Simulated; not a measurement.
InAs:

```
CELL_PARAMETERS angstrom
4.31140 0.00000 0.00000
-2.15570 3.73378 0.00000
0.00000 0.00000 7.08879
ATOMIC_POSITIONS crystal
In 0.33333 0.66667 0.00059
In 0.66667 0.33333 0.50059
As 0.33333 0.66667 0.37491
As 0.66667 0.33333 0.87491
```

Measurements of this composition are mostly on another form, of space group No. 216.

| Item | Value |
| --- | --- |
| Program | unnamed code |
| Task | relaxation of cell and atoms |
| Functional | BLYP |
| Potentials or basis | built-in PAW |
| Cutoff | 420 eV (not typed: the program's choice for these potentials) |
| k mesh | 7 × 7 × 4 |
| Occupations | fermi-dirac, width 0.05 eV |
| Spin | no spin polarisation |

At the start: volume 28.53 Å³/atom.

Problem. How do energy, volume and symmetry change on relaxing?

Solution. It ends after 5 steps and the volume is 31.48 Å³/atom (+10.3 %); space group P6_3mc (No. 186, to 0.05 Å).

The path:
| step | energy change (eV) | largest force (eV/Å) | volume (Å³) |
| --- | --- | --- | --- |
| 1 | 0.0000 | 0.0176 | 114.11 |
| 2 | -0.1466 | 0.0136 | 130.44 |
| 3 | -0.1647 | 0.0071 | 126.79 |
| 4 | -0.1654 | 0.0088 | 125.92 |
| 5 | -0.1673 | 0.0088 | 125.92 |

Final structure:
```cif
data_structure
_symmetry_space_group_name_H-M 'P 1'
_symmetry_Int_Tables_number 1
_cell_length_a 4.4533
_cell_length_b 4.4533
_cell_length_c 7.3313
_cell_angle_alpha 90.000
_cell_angle_beta 90.000
_cell_angle_gamma 120.000
_cell_volume 125.92
loop_
_atom_site_label
_atom_site_type_symbol
_atom_site_fract_x
_atom_site_fract_y
_atom_site_fract_z
_atom_site_occupancy
In1 In 0.33333 0.66667 0.00073 1
In2 In 0.66667 0.33333 0.50073 1
As1 As 0.33333 0.66667 0.37477 1
As2 As 0.66667 0.33333 0.87477 1
```

Caveat: the plane-wave basis is chosen anew once the cell has moved, so the energies of steps on either side of that aren't comparable; the PAW data sets come from PBE, with cores solved anew for the run's functional, which leaves a small shift of forces and pressure.

The BLYP cell relaxation behind this (4 atoms in its input) took 37 s of wall time on 2 threads of Intel Xeon at 2.5 GHz (Skylake/Cascade Lake), with a peak memory of 0.43 GiB. Launch command: `dft run input.yaml --threads 2 --pin off --max-ram 5632MiB --backend cpu --events-out ev --progress --plain --runs-dir out`. The host was shared, and the program was a development build.
